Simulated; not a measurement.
NbC (Niobocarbide), 2 atoms in the cell. It takes space group Fm-3m (No. 225, cubic). Conventional cell: a = 4.469 Å, b = 4.469 Å, c = 4.469 Å, α = 90.00°, β = 90.00°, γ = 90.00°. Nb (site symmetry m-3m) has 6 C at 2.23 Å as nearest neighbours. C (site symmetry m-3m) is surrounded by 6 Nb at 2.23 Å. 

* Program: an electronic-structure code
* Task: relaxation of cell and atoms
* Functional: LDA
* Potentials or basis: built-in PAW
* Cutoff: 420 eV (not typed: the program's choice for these potentials)
* k mesh: 10 × 10 × 10
* Occupations: fermi-dirac, width 0.05 eV
* Spin: no spin polarisation

Potentials or basis: built-in PAW.

Launch:

```console
$ dft run input.yaml --threads 2 --pin off --max-ram 5632MiB --backend cpu --events-out ev --progress --plain --runs-dir out
```

Hardware: 2 threads of Arm Neoverse V2, with other jobs on the host.

**Question.** Estimate the wall time of this run.

**Answer.** It took 2.9 s on 2 threads of Arm Neoverse V2, with other jobs on the host, peak memory 0.28 GiB. Counts: scf iterations 46, plane waves 411, k points 47, bands 13, ion steps 7.
